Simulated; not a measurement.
CoO: the effect of functional

The system is CoO.

```
Co O
1.0
    -1.49788    1.49788    2.09310
     1.49788   -1.49788    2.09310
     1.49788    1.49788   -2.09310
Co O
1 1
Direct
  0.00000 0.00000 0.00000
  0.50000 0.50000 0.00000
```

The cell isn't the ideal one: volume scaled by 0.98.

Alike in all runs:

* Program: an electronic-structure code
* Task: single point
* Potentials or basis: all-electron LAPW, scalar-relativistic
* Cutoff: 374 eV (chosen from the basis error)
* Basis error allowed: 0.001 eV/atom
* k mesh: 12 × 12 × 12
* Occupations: fermi-dirac, width 0.05 eV
* Spin: collinear spin, ferromagnetic start
* Starting moments: [2.0, 0.0] μB

| functional | gap on the mesh (eV) | pressure (GPa) | moment (μB) |
| --- | --- | --- | --- |
| LDA | none | -15.6 | 2.76 |
| PBEsol | ? | ? | ? |
| r2SCAN | 0.30 | 4.4 | 3.00 |

Problem. What does the run with functional PBEsol give?

Solution. gap on the mesh none; pressure -5.9 GPa; moment 2.90 μB.

Caveats: a cell with one magnetic atom can't hold antiferromagnetic order, which such compounds often take; semilocal functionals often make such compounds metallic where correlation or magnetic order opens a gap, which also shifts bond lengths (some runs).

A k mesh can miss the band edges.

A gap of «none» marks a metal or a gap under the smearing width.

Wall-clock times with 2 atoms in the input: LDA single point, 31 s on 2 threads of Arm Neoverse V2; PBEsol single point, 38 s on 2 threads of Arm Neoverse V1; r2SCAN single point, 13 min on 2 threads of Arm Neoverse V2. This isn't a like-for-like benchmark. The hosts were shared, so the times are rough. The program was a development build.
